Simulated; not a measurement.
**CrBr2 under changes of volume**

One of the cells (29.557 Å³/atom); the others are scaled copies at fixed shape and fractional positions:

```
Br Cr
1.0
     3.74467   -1.83106    0.00000
     3.74467    1.83106    0.00000
    -0.72685    0.00000    6.46595
Br Cr
2 1
Direct
  0.35423 0.35423 0.76677
  0.64577 0.64577 0.23323
  0.00000 0.00000 0.00000
```

The cell is a database's computed one.

| Quantity | Value |
| --- | --- |
| Program | unnamed code |
| Functional | r2SCAN |
| Potentials or basis | all-electron LAPW, scalar-relativistic |
| Cutoff | 250 eV (chosen from the basis error) |
| Basis error allowed | 0.002 eV/atom |
| k mesh | 8 × 8 × 4 |
| Occupations | fermi-dirac, width 0.05 eV |
| Spin | collinear spin, ferromagnetic start |
| Starting moments | [0.0, 0.0, 3.0] μB |

| volume (Å³/atom) | energy over the lowest point (meV/atom) | pressure (GPa) | largest force (eV/Å) |
| --- | --- | --- | --- |
| 27.783 | 7.19 | 2.0 | 0.379 |
| 28.374 | 1.86 | 1.0 | 0.211 |
| 28.966 | 0.00 | 0.1 | 0.062 |
| 29.557 | 1.22 | -0.7 | 0.101 |
| 30.148 | 5.21 | -1.4 | 0.231 |
| 30.739 | ? | ? | ? |
| 31.330 | 20.35 | -2.6 | 0.467 |

Question: What does the run at 30.739 Å³/atom give?

Answer: Energy over the lowest point 11.69 meV/atom; pressure -2.1 GPa; largest force 0.353 eV/Å.

Worked out: A Birch-Murnaghan fit of order 3 (a polynomial in V^(-2/3)) to the other rows has its minimum at 29.02 Å³/atom with B0 = V·E''(V) = 41 GPa and B' = 4.5 at fixed shape and positions, which overstates the stiffness. It gives 11.67 meV/atom at 30.739 Å³/atom, against the run's 11.69, and -dE/dV = -2.1 GPa, against -2.1.

Energies are extrapolated to zero smearing.

Cost: 7 timed runs behind this (r2SCAN single point; inputs of 3 atoms) took 44 to 46 s of wall time each (median 45 s), on 4 threads of Intel Xeon Platinum 8259CL (Skylake/Cascade Lake). Launch command: `dft run input.yaml --threads 4 --pin off --max-ram 12288MiB --backend cpu --events-out ev --progress --plain --runs-dir out`. The hosts were shared, and the program was a development build.
